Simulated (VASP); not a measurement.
Here is a VASP 6.6.1 calculation.

The input INCAR:

```
PREC = Accurate
ENCUT = 520
EDIFF = 1E-7
ISMEAR = 0
SIGMA = 0.1
LREAL = False
LASPH = True
NELM = 80
ALGO = Fast
ISIF = 3
LWAVE = False
LCHARG = False
GGA = PS
IBRION = 2
NSW = 80
EDIFFG = -0.002
```

File KPOINTS:

```
Automatic mesh
0
Gamma
  20 20 20
```

Contents of POSCAR:

```
ScS
1.0
    0.0000000000      2.5830000000      2.5830000000
    2.5830000000      0.0000000000      2.5830000000
    2.5830000000      2.5830000000      0.0000000000
Sc S
1 1
Direct
    0.5000000000      0.5000000000      0.5000000000
    0.0000000000      0.0000000000      0.0000000000
```

Potentials or basis: VASP PAW PBE potentials, release 64 (Sc_sv, S).

Command:

```sh
$ cat potpaw_PBE.64/Sc_sv/POTCAR potpaw_PBE.64/S/POTCAR > POTCAR
$ mpirun -np 1 vasp_std > vasp.out
```

(1) Predict the relaxed cell.

(2) What does it give for the band gap on the k mesh?

Results:

(1) a = 3.643 Å, b = 3.643 Å, c = 3.643 Å, α = 60.00°, β = 60.00°, γ = 60.00°.

(2) none (metal or under the smearing width).

Run time: the PBEsol cell relaxation behind this (2 atoms in its input) took 6.1 min (wall time) on one MPI rank of AMD EPYC 9R14 (Zen 4). The host was shared with other jobs.
